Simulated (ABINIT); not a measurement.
# RbCl (Pm-3m) in ABINIT: a series of runs

One crystal, RbCl, is run at these levels: PBE+D4; tasks: single point.

Program: ABINIT 10.8.3 (patched build). These are calculated values, not measurements. Logs are shortened: lines on timing, memory, paths and dates and some standing lists are left out, and cuts for length are marked. The log counts tension as positive stress, the text compression.

### Step 1. Starting point

Symmetry: Pm-3m, No. 221, cubic system. The conventional cell has a = 3.936 Å, b = 3.936 Å, c = 3.936 Å, α = 90.00°, β = 90.00°, γ = 90.00°. Rb (site symmetry m-3m) has 8 Cl at 3.41 Å as nearest neighbours. Cl (site symmetry m-3m) is surrounded by 8 Rb at 3.41 Å.

Measurements of this composition are mostly on another form, of space group No. 225.

### Step 2. Single point, PBE+D4

Input file run.py:

```python
import json, os
import numpy as np
from ase.units import GPa
from ase.calculators.mixing import SumCalculator
from dftd4.ase import DFTD4
from ase.calculators.abinit import Abinit, AbinitProfile
from ase.io import read

atoms = read('RbCl.xyz')

profile = AbinitProfile(command='abinit', pp_paths=[os.path.abspath('pseudos')])
params = dict(
    pps='upf', xc='PBE',
    ecut=680.2847,
    kptopt=1,
    ngkpt=[7, 7, 7],
    nshiftk=1,
    shiftk=[0.0, 0.0, 0.0],
    ixc=11,
    nband=10,
    occopt=1,
    nstep=100,
    tolvrs=1e-10,
    diemac=6.0,
    npulayit=2,
    prtwf=0,
    prtden=0,
)

atoms.calc = SumCalculator([Abinit(profile=profile, directory='run', **params), DFTD4(method='pbe')])
energy = atoms.get_potential_energy()
forces = atoms.get_forces()
stress = atoms.get_stress()
print(f'energy {energy:.6f} eV')
print('forces (eV/A)')
print(np.round(forces, 5))
print('stress (GPa, Voigt, tension positive)', np.round(stress / GPa, 4))
json.dump(dict(energy=energy, forces=forces.tolist(), stress=stress.tolist(), cell=atoms.cell.tolist(), frac=atoms.get_scaled_positions(wrap=False).tolist()), open('results.json', 'w'))
```

Input file RbCl.xyz:

```xyz
2
Lattice="3.9359705100 0.0000000000 0.0000000000 0.0000000000 3.9359705100 0.0000000000 0.0000000000 0.0000000000 3.9359705100" Properties=species:S:1:pos:R:3 pbc="T T T"
Rb     0.0000000000      0.0000000000      0.0000000000
Cl     1.9679852550      1.9679852550      1.9679852550
```

Potentials or basis: SG15 NC PBE v1.2.

Launch:

```bash
$ python run.py
```

Output:

```text
energy -1080.449055 eV
forces (eV/A)
[[-0.  0.  0.]
 [ 0. -0. -0.]]
stress (GPa, Voigt, tension positive) [-0.2676 -0.2676 -0.2676 -0.     -0.      0.    ]
```

abinit.in:

```text
diemac 6.0
ecut 680.2847 eV
ixc 11
kptopt 1
natom 2
nband 10
ngkpt
7 7 7
npulayit 2
nshiftk 1
nsppol 1
nstep 100
occopt 1
prtden 0
prtwf 0
shiftk
0.0 0.0 0.0
tolvrs 1e-10
#Definition of the unit cell
acell
1.00000000000000 1.00000000000000 1.00000000000000 Angstrom
rprim
3.93597051000000 0.00000000000000 0.00000000000000
0.00000000000000 3.93597051000000 0.00000000000000
0.00000000000000 0.00000000000000 3.93597051000000
chkprim 0 # Allow non-primitive cells
#Definition of the atom types
ntypat 2
znucl 17 37
#Enumerate different atomic species
typat
 2 1
pseudos "./pseudos/17_Cl.upf,
./pseudos/37_Rb.upf"
#Definition of the atoms
xcart
0.00000000000000 0.00000000000000 0.00000000000000
3.71895315163535 3.71895315163535 3.71895315163535
chkexit 1 # abinit.exit file in the running directory terminates after the current SCF
```

abinit.abo:

```text
.Version 10.8.3 of ABINIT
 Symmetries : space group Pm -3 m (#221); Bravais cP (primitive cubic)
================================================================================
 Values of the parameters that define the memory need of the present run
     intxc =       0    ionmov =       0      iscf =       7    lmnmax =       6
     lnmax =       6     mgfft =      36  mpssoang =       3    mqgrid =    3001
     natom =       2  nloc_mem =       1    nspden =       1   nspinor =       1
    nsppol =       1      nsym =      48    n1xccc =       0    ntypat =       2
    occopt =       1   xclevel =       2
       mpw =        2471          nfft =       46656          nkpt =          20
================================================================================
================================================================================

--------------------------------------------------------------------------------
------------- Echo of variables that govern the present computation ------------
--------------------------------------------------------------------------------
 -outvars: echo values of preprocessed input variables --------
            acell      1.8897261259E+00  1.8897261259E+00  1.8897261259E+00 Bohr
              amu      3.54527000E+01  8.54678000E+01
          chkexit           1
          chkprim           0
           diemac      6.00000000E+00
             ecut      2.50000016E+01 Hartree
              ixc          11
         kptrlatt        7    0    0      0    7    0      0    0    7
          kptrlen      5.20653441E+01
            natom           2
            nband          10
            ngfft          36      36      36
             nkpt          20
         npulayit           2
            nstep         100
             nsym          48
           ntypat           2
           prtden           0
            prtwf           0
            rprim      3.9359705100E+00  0.0000000000E+00  0.0000000000E+00
                       0.0000000000E+00  3.9359705100E+00  0.0000000000E+00
                       0.0000000000E+00  0.0000000000E+00  3.9359705100E+00
          spgroup         221
           tolvrs      1.00000000E-10
            typat      2  1
           xangst      0.0000000000E+00  0.0000000000E+00  0.0000000000E+00
                       1.9679852550E+00  1.9679852550E+00  1.9679852550E+00
            xcart      0.0000000000E+00  0.0000000000E+00  0.0000000000E+00
                       3.7189531518E+00  3.7189531518E+00  3.7189531518E+00
             xred      0.0000000000E+00  0.0000000000E+00  0.0000000000E+00
                       5.0000000000E-01  5.0000000000E-01  5.0000000000E-01
            znucl       17.00000   37.00000

================================================================================

 chkinp: Checking input parameters for consistency.

================================================================================
== DATASET  1 ==================================================================

--- !DatasetInfo
iteration_state: {dtset: 1, }
dimensions: {natom: 2, nkpt: 20, mband: 10, nsppol: 1, nspinor: 1, nspden: 1, mpw: 2471, }
cutoff_energies: {ecut:  25.0, pawecutdg:  -1.0, }
electrons: {nelect:   1.60000000E+01, charge:   0.00000000E+00, occopt:   1.00000000E+00, tsmear:   1.00000000E-02, }
meta: {optdriver: 0, ionmov: 0, optcell: 0, iscf: 7, paral_kgb: 0, }
...

 Exchange-correlation functional for the present dataset will be:
  GGA: Perdew-Burke-Ernzerhof functional - ixc=11
  J.P.Perdew, K.Burke, M.Ernzerhof, PRL 77, 3865 (1996)

 Real(R)+Recip(G) space primitive vectors, cartesian coordinates (Bohr,Bohr^-1):
 R(1)=  7.4379063  0.0000000  0.0000000  G(1)=  0.1344464  0.0000000  0.0000000
 R(2)=  0.0000000  7.4379063  0.0000000  G(2)=  0.0000000  0.1344464  0.0000000
 R(3)=  0.0000000  0.0000000  7.4379063  G(3)=  0.0000000  0.0000000  0.1344464
 Unit cell volume ucvol=  4.1148320E+02 bohr^3
 Angles (23,13,12)=  9.00000000E+01  9.00000000E+01  9.00000000E+01 degrees

 getcut: wavevector=  0.0000  0.0000  0.0000  ngfft=  36  36  36
         ecut(hartree)=     25.000   => boxcut(ratio)=   2.15039

--- Pseudopotential description ------------------------------------------------
- pspini: atom type   1  psp file is <dir>
12 -101130 1 -1 602                           pspcod,pspxc,lmax,lloc,mmax
     nproj     2     2     0

- pspini: atom type   2  psp file is <dir>
12 -101130 2 -1 602                           pspcod,pspxc,lmax,lloc,mmax
     nproj     2     2     2

   5.60233130E+02                                ecore*ucvol(ha*bohr**3)
--------------------------------------------------------------------------------

================================================================================

--- !BeginCycle
iteration_state: {dtset: 1, }
solver: {iscf: 7, nstep: 100, nline: 4, wfoptalg: 0, }
tolerances: {tolvrs: 1.00E-10, }
...

     iter   Etot(hartree)      deltaE(h)  residm     vres2
 ETOT  1  -39.675438233499    -3.968E+01 1.590E-02 8.639E+01
 ETOT  2  -39.693696426112    -1.826E-02 2.157E-03 8.849E+00
 ETOT  3  -39.696210038100    -2.514E-03 4.981E-04 7.232E-01
 ETOT  4  -39.696331921504    -1.219E-04 2.654E-04 1.513E-03
 ETOT  5  -39.696332118782    -1.973E-07 1.571E-04 4.116E-05
 ETOT  6  -39.696332121345    -2.563E-09 2.139E-05 1.176E-06
 ETOT  7  -39.696332121446    -1.011E-10 3.414E-05 3.606E-08
 ETOT  8  -39.696332121452    -6.047E-12 4.225E-06 2.255E-09
 ETOT  9  -39.696332121452     3.766E-13 6.722E-06 1.601E-10
 ETOT 10  -39.696332121453    -6.395E-13 8.124E-07 9.496E-12

 At SCF step   10       vres2   =  9.50E-12 < tolvrs=  1.00E-10 =>converged.

 Cartesian components of stress tensor (hartree/bohr^3)
  sigma(1 1)= -3.14693159E-05  sigma(3 2)=  0.00000000E+00
  sigma(2 2)= -3.14693159E-05  sigma(3 1)=  0.00000000E+00
  sigma(3 3)= -3.14693159E-05  sigma(2 1)=  0.00000000E+00

--- !ResultsGS
iteration_state: {dtset: 1, }
comment   : Summary of ground state results
lattice_vectors:
- [  7.4379063,   0.0000000,   0.0000000, ]
- [  0.0000000,   7.4379063,   0.0000000, ]
- [  0.0000000,   0.0000000,   7.4379063, ]
lattice_lengths: [   7.43791,    7.43791,    7.43791, ]
lattice_angles: [ 90.000,  90.000,  90.000, ] # degrees, (23, 13, 12)
lattice_volume:   4.1148320E+02
convergence: {deltae: -6.395E-13, res2:  9.496E-12, residm:  8.124E-07, diffor: null, }
etotal    :  -3.96963321E+01
entropy   :   0.00000000E+00
fermie    :   8.21012555E-03
cartesian_stress_tensor: # hartree/bohr^3
- [ -3.14693159E-05,   0.00000000E+00,   0.00000000E+00, ]
- [  0.00000000E+00,  -3.14693159E-05,   0.00000000E+00, ]
- [  0.00000000E+00,   0.00000000E+00,  -3.14693159E-05, ]
pressure_GPa:   9.2586E-01
xred      :
- [  0.0000E+00,   0.0000E+00,   0.0000E+00, Rb]
- [  5.0000E-01,   5.0000E-01,   5.0000E-01, Cl]
cartesian_forces: # hartree/bohr
- [ -0.00000000E+00,  -0.00000000E+00,  -0.00000000E+00, ]
- [ -0.00000000E+00,  -0.00000000E+00,  -0.00000000E+00, ]
force_length_stats: {min:   0.00000000E+00, max:   0.00000000E+00, mean:   0.00000000E+00, }
...

 Integrated electronic density in atomic spheres:
 ------------------------------------------------
 Atom  Sphere_radius  Integrated_density
    1        2.00000          6.02502768
    2        2.00000          5.07486268
================================================================================

 ----iterations are completed or convergence reached----

 Mean square residual over all n,k,spin=   43.208E-10; max=  81.244E-08
 reduced coordinates (array xred) for    2 atoms
       0.000000000000      0.000000000000      0.000000000000
       0.500000000000      0.500000000000      0.500000000000
 rms dE/dt=  0.0000E+00; max dE/dt=  0.0000E+00; dE/dt below (all hartree)
    1       0.000000000000      0.000000000000      0.000000000000
    2       0.000000000000      0.000000000000      0.000000000000

 cartesian coordinates (angstrom) at end:
    1      0.00000000000000     0.00000000000000     0.00000000000000
    2      1.96798525500000     1.96798525500000     1.96798525500000

 cartesian forces (hartree/bohr) at end:
    1     -0.00000000000000    -0.00000000000000    -0.00000000000000
    2     -0.00000000000000    -0.00000000000000    -0.00000000000000
 frms,max,avg= 0.0000000E+00 0.0000000E+00   0.000E+00  0.000E+00  0.000E+00 h/b

 cartesian forces (eV/Angstrom) at end:
    1     -0.00000000000000    -0.00000000000000    -0.00000000000000
    2     -0.00000000000000    -0.00000000000000    -0.00000000000000
 frms,max,avg= 0.0000000E+00 0.0000000E+00   0.000E+00  0.000E+00  0.000E+00 e/A
 length scales=  1.889726125908  1.889726125908  1.889726125908 bohr
              =  1.000000000000  1.000000000000  1.000000000000 angstroms
 Fermi (or HOMO) energy (hartree) =   0.00821   Average Vxc (hartree)=  -0.29894
 Eigenvalues (hartree) for nkpt=  20  k points:
 kpt#   1, nband= 10, wtk=  0.00292, kpt=  0.0000  0.0000  0.0000 (reduced coord)
  -0.89353   -0.44549   -0.30229   -0.30229   -0.30229    0.00554    0.00554    0.00554
   0.19171    0.23954
 prteigrs : prtvol=0 or 1, do not print more k-points.

--- !EnergyTerms
iteration_state     : {dtset: 1, }
comment             : Components of total free energy in Hartree
kinetic             :  1.24742636557025E+01
hartree             :  6.86863880959543E+00
xc                  : -6.70093682900978E+00
Ewald energy        : -3.15876931880522E+01
psp_core            :  1.36149696582079E+00
local_psp           : -2.55776250386600E+01
non_local_psp       :  3.46552350315079E+00
total_energy        : -3.96963321214525E+01
total_energy_eV     : -1.08019222590559E+03
band_energy         : -4.59939532836434E+00
...

 Cartesian components of stress tensor (hartree/bohr^3)
  sigma(1 1)= -3.14693159E-05  sigma(3 2)=  0.00000000E+00
  sigma(2 2)= -3.14693159E-05  sigma(3 1)=  0.00000000E+00
  sigma(3 3)= -3.14693159E-05  sigma(2 1)=  0.00000000E+00

-Cartesian components of stress tensor (GPa)         [Pressure=  9.2586E-01 GPa]
- sigma(1 1)= -9.25859239E-01  sigma(3 2)=  0.00000000E+00
- sigma(2 2)= -9.25859239E-01  sigma(3 1)=  0.00000000E+00
- sigma(3 3)= -9.25859239E-01  sigma(2 1)=  0.00000000E+00

== END DATASET(S) ==============================================================
================================================================================

 -outvars: echo values of variables after computation  --------
            acell      1.8897261259E+00  1.8897261259E+00  1.8897261259E+00 Bohr
           etotal     -3.9696332121E+01
            fcart     -0.0000000000E+00 -0.0000000000E+00 -0.0000000000E+00
                      -0.0000000000E+00 -0.0000000000E+00 -0.0000000000E+00
            rprim      3.9359705100E+00  0.0000000000E+00  0.0000000000E+00
                       0.0000000000E+00  3.9359705100E+00  0.0000000000E+00
                       0.0000000000E+00  0.0000000000E+00  3.9359705100E+00
           strten     -3.1469315910E-05 -3.1469315910E-05 -3.1469315910E-05
                       0.0000000000E+00  0.0000000000E+00  0.0000000000E+00
           xangst      0.0000000000E+00  0.0000000000E+00  0.0000000000E+00
                       1.9679852550E+00  1.9679852550E+00  1.9679852550E+00
             xred      0.0000000000E+00  0.0000000000E+00  0.0000000000E+00
                       5.0000000000E-01  5.0000000000E-01  5.0000000000E-01
 Calculation completed.
```

Wall time 14 s (1 thread of Arm Neoverse V1, shared host); peak memory 0.09 GiB.

Results:

* Free energy: -1080.4491 eV
* Pressure: 0.3 GPa
* Band gap on the k mesh: 4.99 eV, indirect (least direct gap 5.07 eV)
* Valence electrons inside the program's atomic spheres: Rb 6.03; Cl 5.07
* Dispersion energy per atom: -0.128 eV

Levels at points of the mesh, in eV from the valence-band top:
```tsv
k point	band 5	band 6	band 7	band 8	band 9	band 10
(0.00, 0.00, 0.00)	-8.45	-0.07	-0.07	-0.07	4.99	6.29
```

Caveat: an odd mesh through Γ misses points on the zone boundary, where band edges often lie. Expect the measured gap to be larger: semilocal functionals such as PBE lack the derivative discontinuity.

### Step 3. Single point, PBE+D4, collinear spin, ferromagnetic start

Changes to run.py since step 2:

```diff
@@ -9,2 +9,3 @@
 atoms = read('RbCl.xyz')
+atoms.set_initial_magnetic_moments([0.5, 0.0])
 
@@ -19,8 +20,8 @@
     ixc=11,
-    nband=10,
-    occopt=1,
+    nband=12,
+    occopt=3,
+    tsmear=0.05,
     nstep=100,
     tolvrs=1e-10,
-    diemac=6.0,
-    npulayit=2,
+    iscf=3,
     prtwf=0,
```

RbCl.xyz is that of step 2.

Potentials or basis: PseudoDojo NC SR PBE v0.5 stringent.

Launch:

```bash
$ python run.py
```

Output:

```text
energy -1185.074939 eV
forces (eV/A)
[[-0.  0.  0.]
 [ 0. -0. -0.]]
stress (GPa, Voigt, tension positive) [-0.1841 -0.1841 -0.1841 -0.     -0.      0.    ]
```

abinit.in:

```text
spinat
0.00000000000000 0.00000000000000 0.50000000000000
0.00000000000000 0.00000000000000 0.00000000000000
ecut 680.2847 eV
iscf 3
ixc 11
kptopt 1
natom 2
nband 12
ngkpt
7 7 7
nshiftk 1
nsppol 2
nstep 100
occopt 3
prtden 0
prtwf 0
shiftk
0.0 0.0 0.0
tolvrs 1e-10
tsmear 0.05 eV
#Definition of the unit cell
acell
1.00000000000000 1.00000000000000 1.00000000000000 Angstrom
rprim
3.93597051000000 0.00000000000000 0.00000000000000
0.00000000000000 3.93597051000000 0.00000000000000
0.00000000000000 0.00000000000000 3.93597051000000
chkprim 0 # Allow non-primitive cells
#Definition of the atom types
ntypat 2
znucl 17 37
#Enumerate different atomic species
typat
 2 1
pseudos "./pseudos/17_Cl.upf,
./pseudos/37_Rb.upf"
#Definition of the atoms
xcart
0.00000000000000 0.00000000000000 0.00000000000000
3.71895315163535 3.71895315163535 3.71895315163535
chkexit 1 # abinit.exit file in the running directory terminates after the current SCF
```

abinit.abo:

```text
.Version 10.8.3 of ABINIT
 Symmetries : space group Pm -3 m (#221); Bravais cP (primitive cubic)
================================================================================
 Values of the parameters that define the memory need of the present run
     intxc =       0    ionmov =       0      iscf =       3    lmnmax =       7
     lnmax =       7     mgfft =      36  mpssoang =       4    mqgrid =    3001
     natom =       2  nloc_mem =       1    nspden =       2   nspinor =       1
    nsppol =       2      nsym =      48    n1xccc =    2501    ntypat =       2
    occopt =       3   xclevel =       2
       mpw =        2471          nfft =       46656          nkpt =          20
================================================================================
[... 234 lines left out ...]

 -outvars: echo values of variables after computation  --------
            acell      1.8897261259E+00  1.8897261259E+00  1.8897261259E+00 Bohr
           etotal     -4.3541262444E+01
            fcart     -0.0000000000E+00 -0.0000000000E+00 -0.0000000000E+00
                      -0.0000000000E+00 -0.0000000000E+00 -0.0000000000E+00
            rprim      3.9359705100E+00  0.0000000000E+00  0.0000000000E+00
                       0.0000000000E+00  3.9359705100E+00  0.0000000000E+00
                       0.0000000000E+00  0.0000000000E+00  3.9359705100E+00
           strten     -2.8631914946E-05 -2.8631914946E-05 -2.8631914946E-05
                       0.0000000000E+00  0.0000000000E+00  0.0000000000E+00
           xangst      0.0000000000E+00  0.0000000000E+00  0.0000000000E+00
                       1.9679852550E+00  1.9679852550E+00  1.9679852550E+00
             xred      0.0000000000E+00  0.0000000000E+00  0.0000000000E+00
                       5.0000000000E-01  5.0000000000E-01  5.0000000000E-01
 Calculation completed.
```

It took 54 s on 1 thread of Arm Neoverse V1, shared host; peak memory 0.1 GiB.

What came out:

```yaml
Free_energy: -1185.0749 eV
Pressure: 0.2 GPa
Band_gap_on_the_k_mesh: 4.99 eV, indirect (least direct gap 5.06 eV)
Net_moment: 0.00 μB per cell
Valence_electrons_inside_the_program's_atomic_spheres: Rb 6.02; Cl 5.07
Dispersion_energy_per_atom: -0.128 eV
```

Levels at points of the mesh, in eV from the valence-band top:
Spin up:
```csv
k point,band 4,band 5,band 6,band 7,band 8,band 9,band 10,band 11,band 12
"(0.00, 0.00, 0.00)",-8.45,-8.45,-0.07,-0.07,-0.07,4.99,6.26,6.26,10.98
```
Spin down:
```
           k point  band 4  band 5  band 6  band 7  band 8  band 9  band 10  band 11  band 12
(0.00, 0.00, 0.00)   -8.45   -8.45   -0.07   -0.07   -0.07    4.99     6.26     6.26    10.98
```

Caveat: small starting moments can end in a higher magnetic state in this program; an odd mesh through Γ misses points on the zone boundary, where band edges often lie.
